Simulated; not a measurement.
The following input was run with an electronic-structure code.

```yaml
crystal:
  lattice:
    - [0.0, 2.5608928802, 2.5608928802]
    - [2.5608928802, 0.0, 2.5608928802]
    - [2.5608928802, 2.5608928802, 0.0]
  atoms:
    - { symbol: Zr, position: [0.0, 0.0, 0.0] }
    - { symbol: S, position: [0.5, 0.5, 0.5] }
basis:
  ecutwfc: 420
kpoints:
  mp_grid: { grid: [14, 14, 14] }
hamiltonian:
  xc: pbe
scf:
  occupations: { method: gaussian, width: 0.1 }
output:
  forces: true
  stress: true
  eigenvalues: true
```

Command:
```bash
dft run input.yaml --threads 1 --pin off --max-ram 2560MiB --backend cpu --events-out ev --progress --plain --runs-dir out
```

The calculation used DFT PBE, scalar-relativistic, plane waves, PAW.

Abridged output (final results; tables in files aren't shown):

```
SCF 1 converged in 6 iterations: F = -5088.625567 eV  dr2 = 2.24e-9
SCF converged after 6 iterations
Free energy (F): -5088.625567 eV
Harris-Foulkes:  -5088.625567 eV  (|F-HF|=1.25e-9)
Internal energy: -5088.618491 eV  (E = F + TS)
E sigma→0 (E₀):  -5088.622029 eV
Entropy (-TS):   -0.007076 eV (-3.538 meV/atom)
Fermi energy:    15.864180 eV
--- Per-component energies (eV) ---
  E_band       = -51.022102
  E_kinetic    = 448.798798
  E_local      = -656.192051  (includes V_loc(G=0)·N_el)
  E_nonlocal   = 107.742959
  E_hartree    = 208.805699
  E_xc         = -262.522727
  E_vxc        = -283.578074  (∫ρ·V_xc dr)
  E_paw        = -3554.552640  (= ΣΔE_a)
  E_vpaw       = -85.405096  (= ΣTr[D̂ρ^β])
  E_aug_tail   = 0.000027  (compensation charges beyond the density's cutoff)
  E_ewald      = -1380.698555
  E_smearing   = -0.007076  (= −TS)
--- Forces (eV/Å), atoms counted from 1 ---
  atom   1  Zr     0.00000000     0.00000000     0.00000000
  atom   2  S      0.00000000     0.00000000     0.00000000
--- Stress (GPa, compression-positive) ---
        9.465066       0.000000       0.000000
        0.000000       9.465066       0.000000
        0.000000       0.000000       9.465066
  P = ⅓ Tr σ = 9.4651 GPa (94.651 kbar)
--- Band table (eV; the first three rows and the last of 104) ---
  k-point 0: bands = ["-33.9834", "-11.9557", "-11.9557", "-11.9557", "-0.3520", "12.2927", "12.2927", "12.2927", "14.3389", "14.3389", "14.3389", "15.0851", "15.0851", "18.3574", "23.0689", "28.6147", "28.6147"]
  k-point 1: bands = ["-33.9816", "-11.9803", "-11.9576", "-11.9576", "-0.2759", "11.8578", "11.9849", "11.9849", "14.4707", "14.4707", "14.5256", "15.4797", "15.4797", "18.6616", "23.3133", "28.1634", "28.3522"]
  k-point 2: bands = ["-33.9763", "-12.0484", "-11.9631", "-11.9631", "-0.0577", "10.9430", "11.3792", "11.3792", "14.7850", "14.7850", "14.8318", "16.4184", "16.4184", "19.4355", "23.9229", "27.2596", "27.5663"]
  k-point 103: bands = ["-33.9337", "-12.2328", "-12.1843", "-12.1220", "0.9063", "9.5511", "9.6621", "9.9005", "15.2211", "16.5425", "17.7774", "18.5067", "18.6123", "23.4160", "24.1501", "24.8666", "25.8198"]
```

The calculation finished and met its thresholds.

Time: 2.4 s on 1 thread of AMD EPYC 7B13 (Zen 3), with other jobs on the host, peak memory 0.4 GiB.